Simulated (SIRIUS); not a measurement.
Runs of SIRIUS 7.12.0 on SbAs. The structure is trigonal, space group R3m (No. 160). The conventional cell has a = 4.065 Å, b = 4.065 Å, c = 11.150 Å, α = 90.00°, β = 90.00°, γ = 120.00°. Sb (site symmetry 3m) is surrounded by 3 As at 2.73 Å. As (site symmetry 3m) is surrounded by 3 Sb at 2.73 Å. The cell is a database's computed one.

```tsv
task	level	potentials or basis	spin	valence relativity	reference energy of the basis	core relativity	start of the SCF	V0 of scaled cells (Å³/atom)	B0 (GPa)	largest force (eV/Å)
equation of state	WC	all-electron FP-LAPW, apw+lo standard	off	iora	-	-	-	(a)	66	-
equation of state	RPBE	all-electron FP-LAPW, apw+lo standard	off	iora	-	-	-	27.79	(b)	-
band structure	PBE	all-electron FP-LAPW (ZORA valence), apw+lo standard	off	zora	0.19 Ha	dirac	LDA density	-	-	0.17
band structure	PBE	all-electron FP-LAPW, apw+lo standard	SOC, no magnetisation	iora	0.19 Ha	-	LDA density	-	-	0.18
band structure	PBE	all-electron FP-LAPW (no relativity for the valence, core without relativity), apw+lo standard	off	none	0.21 Ha	none	LDA density	-	-	0.24
band structure	PBE	all-electron FP-LAPW (Koelling-Harmon valence), apw+lo standard	off	koelling_harmon	0.19 Ha	dirac	LDA density	-	-	0.17
```

Alike in all rows: cell as given; k mesh 8 × 8 × 8; cutoff (eV) 167; smearing fermi-dirac 0.05 eV.

Problem. Estimate the missing entries.

Solution. (a) 25.96; (b) 54.

Caveats: the cell was scaled at fixed shape and fractional positions, which overstates the stiffness of a crystal with free parameters, most of all of layers and chains (some runs); spin-orbit coupling enters by second variation, whose total energy isn't converged in the number of states and isn't listed, and the forces lack its term (some runs); relativity is left out for the valence states, which matters for the heavier elements (some runs); relativity is left out for the core states (some runs).

Wall-clock times with 2 atoms in the input: PBE band structure (3 runs), 89 to 93 s each; PBE band structure with spin-orbit coupling, 2.5 min; WC equation of state, 9.3 min; RPBE equation of state, 9.4 min. They ran on one thread of AMD EPYC 7B13 (Zen 3) or Arm Neoverse V2. This isn't a like-for-like benchmark. The hosts were shared with other jobs.
